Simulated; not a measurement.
**Does relaxation matter for the field gradients of AlP with Hf replacing Al?**

Start: a supercell of AlP (zinc blende type, F-43m) built from an entry of the Crystallography Open Database (COD) (the entry's cell lengths or inner coordinates differ somewhat from later room-temperature determinations), with all atoms left at the host's positions.

Space group F-43m (No. 216); a = 16.3530 Å.

| site | Wyckoff | site symmetry | x | y | z |
| --- | --- | --- | --- | --- | --- |
| Hf | 4a | -43m | 0.0000 | 0.0000 | 0.0000 |
| Al2 | 48h | ..m | 0.1667 | 0.0000 | 0.1667 |
| Al5 | 16e | .3m | 0.3333 | 0.8333 | 0.1667 |
| Al9 | 16e | .3m | 0.6667 | 0.6667 | 0.3333 |
| Al15 | 24f | 2.mm | 0.5000 | 0.6667 | 0.5000 |
| P28 | 16e | .3m | 0.0833 | 0.9167 | 0.0833 |
| P29 | 24g | 2.mm | 0.2500 | 0.9167 | 0.2500 |
| P33 | 48h | ..m | 0.5833 | 0.7500 | 0.4167 |
| P41 | 16e | .3m | 0.4167 | 0.5833 | 0.4167 |
| P54 | 4c | -43m | 0.7500 | 0.2500 | 0.7500 |

One atom of each set is listed; the run and its k-mesh use a cell of 54 atoms with edges of 11.56, 11.56, 11.56 Å.

Computed with an electronic-structure code: DFT, PBE, plane waves and PAW, scalar-relativistic, collinear spin, 420 eV cutoff, Γ-centred 2×2×2 k-points, Fermi–Dirac smearing 0.01 eV. Start moments as typed (μB): 1 on each Hf, none on the rest.

The largest force at the start is 1.9 eV/Å. Relaxing the ions at fixed cell moves them by 0.124 Å at most (atom 28, P) and 0.039 Å rms.

```
site  moved (Å)              first shell before               first shell after  V_zz before (10²¹ V/m²)  η before
  Hf      0.000                   4 P at 2.36 Å                   4 P at 2.48 Å                     0.00         –
 Al2      0.040                   4 P at 2.36 Å              4 P at 2.35–2.36 Å                     0.63      0.02
 Al5      0.008                   4 P at 2.36 Å              4 P at 2.35–2.36 Å                   -0.038      0.00
 Al9      0.001                   4 P at 2.36 Å                   4 P at 2.36 Å                   -0.066      0.00
Al15      0.005                   4 P at 2.36 Å                   4 P at 2.36 Å                   -0.039      0.37
 P28      0.124  1 Hf at 2.36 Å, 3 Al at 2.36 Å  3 Al at 2.36 Å, 1 Hf at 2.48 Å                    -4.74      0.00
 P29      0.006                  4 Al at 2.36 Å             4 Al at 2.35–2.36 Å                     0.72      0.21
 P33      0.005                  4 Al at 2.36 Å             4 Al at 2.35–2.36 Å                    -0.25      0.33
 P41      0.001                  4 Al at 2.36 Å             4 Al at 2.35–2.36 Å                   -0.025      0.00
```

(1) How do the gradients change?

Results:

(1) 

| site | V_zz after | η after | change of V_zz |
| --- | --- | --- | --- |
| Hf | 0.00 | – | 0.00 |
| Al2 | 0.75 | 0.31 | +0.12 |
| Al5 | -0.11 | 0.00 | -0.07 |
| Al9 | -0.056 | 0.00 | +0.01 |
| Al15 | -0.078 | 0.56 | -0.04 |
| P28 | -3.68 | 0.00 | +1.06 |
| P29 | -0.11 | 0.20 | – |
| P33 | 0.15 | 0.35 | – |
| P41 | -0.036 | 0.00 | -0.01 |

The largest change of V_zz along a kept axis is on P28, from -4.74 to -3.68. In per cent, |V_zz| changes by -22 on P (all sites that start above 2). Where |V_zz| stays above 0.1 and the axes keep their order, η moves most on Al2, from 0.02 to 0.31. On P29, P33 the largest principal value lies along another axis in the second run, so the two V_zz can't be compared directly. Other sites without a gradient aren't listed.

The defect repeats with the cell of 54 atoms, so it feels its images: sites between two images don't show the values beside a lone defect, and zeros or small values of η there can come from the images' arrangement. The defect cell has no gap above 0.1 eV on its mesh, so the values can hang on the smearing and the k-mesh. Without spin–orbit coupling the gradients at and beside Hf can be off by some per cent, at some sites by far more. The run lost most of its start moments on Hf; a state with other moments may lie lower.
Before: The neighbours have not yet relaxed around the defect (largest force 1.9 eV/Å), and relaxing can change the values around it severalfold.
After: The relaxation keeps the site symmetry -43m of the start, so the impurity can't leave its site; a distortion that would localise the partly filled state isn't explored.

Timing: of two timed runs behind this (inputs of 54 atoms), the shorter took 45 s of wall time and the longer 1.8 min, on 4 threads of Arm Neoverse V2. Launch command: `dft run input.yaml --threads 4 --pin off --max-ram 8192MiB --backend cpu --events-out ev --progress --plain --runs-dir out`. The machines were shared, and the program was a development build.
